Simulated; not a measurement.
## TlI under changes of volume

One of the cells (36.991 Å³/atom); the others are scaled copies at fixed shape and fractional positions:

```
Tl I
1.0
     4.19800    0.00000    0.00000
     0.00000    4.19800    0.00000
     0.00000    0.00000    4.19800
Tl I
1 1
Direct
  0.00000 0.00000 0.00000
  0.50000 0.50000 0.50000
```

| Quantity | Value |
| --- | --- |
| Program | unnamed code |
| Functional | PBE |
| Potentials or basis | all-electron LAPW, scalar-relativistic |
| Cutoff | 139 eV (chosen from the basis error) |
| Basis error allowed | 0.0005 eV/atom |
| k mesh | 6 × 6 × 6 |
| Occupations | fermi-dirac, width 0.05 eV |
| Spin | no spin polarisation |

| volume (Å³/atom) | energy over the lowest point (meV/atom) | pressure (GPa) | gap on the mesh (eV) |
| --- | --- | --- | --- |
| 34.772 | ? | ? | ? |
| 35.511 | 24.13 | 2.2 | 1.47 |
| 36.251 | 15.09 | 1.7 | 1.54 |
| 36.991 | 8.41 | 1.2 | 1.62 |
| 37.731 | 3.82 | 0.8 | 1.68 |
| 38.471 | 1.08 | 0.4 | 1.75 |
| 39.211 | 0.00 | 0.1 | 1.81 |

Task: What does the run at 34.772 Å³/atom give?

Result: Energy over the lowest point 35.80 meV/atom; pressure 2.8 GPa; gap on the mesh 1.38 eV.

Worked out: A Birch-Murnaghan fit of order 3 (a polynomial in V^(-2/3)) to the other rows has its minimum at 39.38 Å³/atom, just outside them, with B0 = V·E''(V) = 16.4 GPa and B' = 5.3. It gives 35.80 meV/atom at 34.772 Å³/atom, against the run's 35.80, and -dE/dV = 2.8 GPa, against 2.8. A straight line through the other rows of the gap, of slope 3.45 eV per unit of ln V, extrapolates to 1.40 eV, against the run's 1.38.

Energies are extrapolated to zero smearing.

Caveats: spin-orbit coupling is left out, which as a rule narrows the gap of such compounds by several tenths of an eV.

A mesh can miss the band edges.

Timing: 7 timed runs behind this (PBE single point; inputs of 2 atoms) needed 8.3 to 9.3 s of wall time each (median 8.5 s), on one thread of Arm Neoverse V1. Launch command: `dft run input.yaml --threads 1 --pin off --max-ram 2560MiB --backend cpu --events-out ev --progress --plain --runs-dir out`. The hosts were shared, and the program was a development build.
